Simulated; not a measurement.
**TiSi: rattled cells**

Aim: for TiSi, compute energies and forces of randomly disturbed cells.

Method: DFT PBEsol, scalar-relativistic, plane waves, PAW.

2 further runs of the same task are left out: 2 set aside as unsound or not needed.

**1. The starting structure**

The structure is orthorhombic, space group Pnma (No. 62). The conventional cell has a = 6.452 Å, b = 3.622 Å, c = 4.964 Å, α = 90.00°, β = 90.00°, γ = 90.00°. Ti (site symmetry m) is surrounded by 7 Si at 2.54 to 2.74 Å. Si (site symmetry m) is surrounded by 2 Si at 2.39 Å and 7 Ti at 2.54 to 2.74 Å.

Structure file:

```cif
data_structure
_symmetry_space_group_name_H-M 'Pnma'
_symmetry_Int_Tables_number 62
_cell_length_a 6.4518
_cell_length_b 3.6224
_cell_length_c 4.9638
_cell_angle_alpha 90.000
_cell_angle_beta 90.000
_cell_angle_gamma 90.000
_cell_volume 116.01
loop_
_atom_site_label
_atom_site_type_symbol
_atom_site_symmetry_multiplicity
_atom_site_Wyckoff_symbol
_atom_site_fract_x
_atom_site_fract_y
_atom_site_fract_z
_atom_site_occupancy
Ti1 Ti 4 c 0.67611 0.25000 0.37059 1
Si1 Si 4 c 0.54412 0.25000 0.85363 1
```

It goes back to an entry of the Materials Project, which need not be the stable form.

It is the result of an earlier relaxation at this level (volume 14.50 Å³/atom; gap on the mesh: none (metal)).

**2. The reference cell**

Reference values: F = -12388.4028 eV; pressure 0.01 GPa; largest force 0.009 eV/Å; gap on the mesh none (metal). It was computed beforehand with the settings of the runs below.

**3. Setting up rattled cells**

All atoms are moved at random with no net shift, in some cells together with a random strain.

**4. rms move = 0.286 Å**

input.yaml reads:

```yaml
crystal:
  lattice:
    - [6.5426473623, 0.1524469526, -0.1816720426]
    - [0.0855930796, 3.5425022048, -0.0296180547]
    - [-0.1397720663, -0.0405853141, 4.6476603276]
  atoms:
    - { symbol: Ti, position: [0.6847494169, 0.3795837801, 0.4020412148] }
    - { symbol: Ti, position: [0.2811632602, 0.7310916624, 0.5942921213] }
    - { symbol: Ti, position: [0.8536876926, 0.7737039884, 0.8719661692] }
    - { symbol: Ti, position: [0.1458986399, 0.2116697411, 0.1243964643] }
    - { symbol: Si, position: [0.5510221324, 0.2448714796, 0.85041433] }
    - { symbol: Si, position: [0.436303077, 0.6936909079, 0.1303478226] }
    - { symbol: Si, position: [0.9598665328, 0.7659642524, 0.3601481671] }
    - { symbol: Si, position: [0.0873092482, 0.1994241881, 0.6663937108] }
basis:
  ecutwfc: 420
kpoints:
  mp_grid: { grid: [6, 12, 8] }
hamiltonian:
  xc: pbesol
scf:
  occupations: { method: gaussian, width: 0.15 }
output:
  forces: true
  stress: true
  eigenvalues: true
```

Command:

```bash
dft run input.yaml --threads 2 --pin off --max-ram 5120MiB --backend cpu --events-out ev --progress --plain --runs-dir out
```

Standard output (excerpt; [...] marks lines left out):

```text
Warning: RAYON_NUM_THREADS=2 ignored (pool sized by the plan → 2); use --threads N
[...]
Pseudopotentials: kind: paw
Pseudopotential: Ti, paw, valence charge 12, recommended cutoff 420 eV (normal), Ti.paw
Pseudopotential: Si, paw, valence charge 4, recommended cutoff 420 eV (normal), Si.paw
Functional definition: PBEsol
[...]
Crystal: 8 atoms, lattice volume = 107.563 Å³
Basis set: ecut = 420 eV, 2095 PW (Γ), exchange–correlation on 90×48×64 points (8 copies of the dense FFT grid, shifted against one another)
Bands: 40, of which v1, the nominal top of the filled ones, is band 32 counted from 1 (31 counted from 0)
Symmetry: 1 space group operations
Space group: P1 (ITA 1), of the structure as read, at distance tolerance 4.8e-5 Å
k-points: 292 of 576 (time reversal used)
[...]
SCF iter   1: F=—  HF=-12383.094060 eV  |F-HF|=—  |Δ(HF+E_count)|=         —  Δρ=6.71e-3  dr2=5.49e-2  ethr=1.77e-3  ⟨swp⟩=5.7  Hψ=49444  notcnv=0
[...]
SCF iter   7: F=-12383.078447 eV  HF=-12383.078447 eV  |F-HF|=8.78e-9  |Δ(HF+E_count)|=   8.26e-8  Δρ=3.15e-6  dr2=1.38e-8  ethr=1.56e-10  ⟨swp⟩=9.7  Hψ=48380  notcnv=0
[...]
SCF converged after 7 iterations
Free energy (F): -12383.078447 eV
[...]
E sigma→0 (E₀):  -12383.060625 eV
Entropy (-TS):   -0.035643 eV (-4.455 meV/atom)
Fermi energy:    14.187612 eV
[...]
--- Forces (eV/Å), atoms counted from 1 ---
  atom   1  Ti     0.62982098    -4.01408826    -0.92068832
  atom   2  Ti     7.16226679    -3.11565444     1.63570506
  atom   3  Ti    -2.14549153    -1.12843766    -0.83427982
  atom   4  Ti     2.81577133     1.37776602     2.89357411
  atom   5  Si    -0.39982655    -1.18494530     0.18595016
  atom   6  Si    -1.13694205     3.36888351    -0.48456222
  atom   7  Si    -2.00552326    -0.35211260    -0.00840908
  atom   8  Si    -4.92009376     5.04858792    -2.46728595
[...]
--- Stress (GPa, compression-positive) ---
       26.725243      -5.335378       7.272489
       -5.335378      22.633041       1.496287
        7.272490       1.496287      43.714503
  P = ⅓ Tr σ = 31.0243 GPa (310.243 kbar)
--- Band table (eV; the first three rows and the last of 292) ---
[...]
```

Wall time 1.7 min (2 threads of Arm Neoverse N1, shared host); peak memory 1 GiB.

**5. rms move = 0.049 Å**

input.yaml reads:

```yaml
crystal:
  lattice:
    - [6.451812862, 0.0, 0.0]
    - [0.0, 3.6224438893, 0.0]
    - [0.0, 0.0, 4.9637974124]
  atoms:
    - { symbol: Ti, position: [0.6710243598, 0.2614878899, 0.3818810586] }
    - { symbol: Ti, position: [0.3218132536, 0.7549843888, 0.6338047869] }
    - { symbol: Ti, position: [0.8250247076, 0.7472182957, 0.8687240117] }
    - { symbol: Ti, position: [0.176695883, 0.2566148405, 0.1332903805] }
    - { symbol: Si, position: [0.5485331696, 0.2463125357, 0.8463615003] }
    - { symbol: Si, position: [0.4633544198, 0.7548279117, 0.1383736824] }
    - { symbol: Si, position: [0.9518352865, 0.7396719798, 0.3565307257] }
    - { symbol: Si, position: [0.0417189201, 0.2388821579, 0.6410338537] }
basis:
  ecutwfc: 420
kpoints:
  mp_grid: { grid: [6, 12, 8] }
hamiltonian:
  xc: pbesol
scf:
  occupations: { method: gaussian, width: 0.15 }
output:
  forces: true
  stress: true
  eigenvalues: true
```

Command:

```bash
dft run input.yaml --threads 2 --pin off --max-ram 5120MiB --backend cpu --events-out ev --progress --plain --runs-dir out
```

Standard output (excerpt; [...] marks lines left out):

```text
Warning: RAYON_NUM_THREADS=2 ignored (pool sized by the plan → 2); use --threads N
[...]
Pseudopotentials: kind: paw
Pseudopotential: Ti, paw, valence charge 12, recommended cutoff 420 eV (normal), Ti.paw
Pseudopotential: Si, paw, valence charge 4, recommended cutoff 420 eV (normal), Si.paw
Functional definition: PBEsol
[...]
Crystal: 8 atoms, lattice volume = 116.011 Å³
Basis set: ecut = 420 eV, 2265 PW (Γ), exchange–correlation on 90×50×72 points (8 copies of the dense FFT grid, shifted against one another)
Bands: 40, of which v1, the nominal top of the filled ones, is band 32 counted from 1 (31 counted from 0)
Symmetry: 1 space group operations
Space group: P1 (ITA 1), of the structure as read, at distance tolerance 4.9e-5 Å
k-points: 292 of 576 (time reversal used)
[...]
SCF converged after 7 iterations
Free energy (F): -12388.272222 eV
[...]
E sigma→0 (E₀):  -12388.259251 eV
Entropy (-TS):   -0.025940 eV (-3.243 meV/atom)
Fermi energy:    13.143025 eV
[...]
--- Forces (eV/Å), atoms counted from 1 ---
  atom   1  Ti     0.30472890    -0.51284435    -0.89775228
  atom   2  Ti     0.15772120    -0.39826033    -0.42772762
  atom   3  Ti     0.03134937    -0.10865814     0.21882489
  atom   4  Ti     0.06181291    -0.32857066    -0.31697769
  atom   5  Si    -0.35418765     0.34509841     0.70926264
  atom   6  Si    -0.48571574    -0.04422037     0.51715928
  atom   7  Si     0.10351710     0.59580903    -0.26472322
  atom   8  Si     0.18077090     0.45164595     0.46193298
[...]
--- Stress (GPa, compression-positive) ---
        0.123105       0.078681      -0.591542
        0.078681       0.239443      -0.167415
       -0.591542      -0.167415       1.003070
  P = ⅓ Tr σ = 0.4552 GPa (4.552 kbar)
--- Band table (eV; the first three rows and the last of 292) ---
[...]
```

Wall time 2 min (2 threads of Arm Neoverse N1, shared host); peak memory 1.1 GiB.

**6. Results of the scan**

The scan, with free energies counted from the undisturbed cell:

```csv
rms move (Å),ΔE (meV/atom),largest force (eV/Å),shortest distance (Å),pressure (GPa)
0.000,0.0,0.01,2.39,0.0
0.049,16.3,1.08,2.36,0.5
0.286,665.5,7.98,2.08,31.0
```

**7. What came out**

| quantity | value |
| --- | --- |
| costliest cell | 665.5 meV/atom at an rms move of 0.286 Å |

What this shows: The cost runs from 16.3 to 665.5 meV/atom. Energy over the square of the rms move lies between 6.7 and 8.1 eV/Å² per atom; a harmonic solid under isotropic random moves would keep it roughly constant, while strain and close contacts change it.
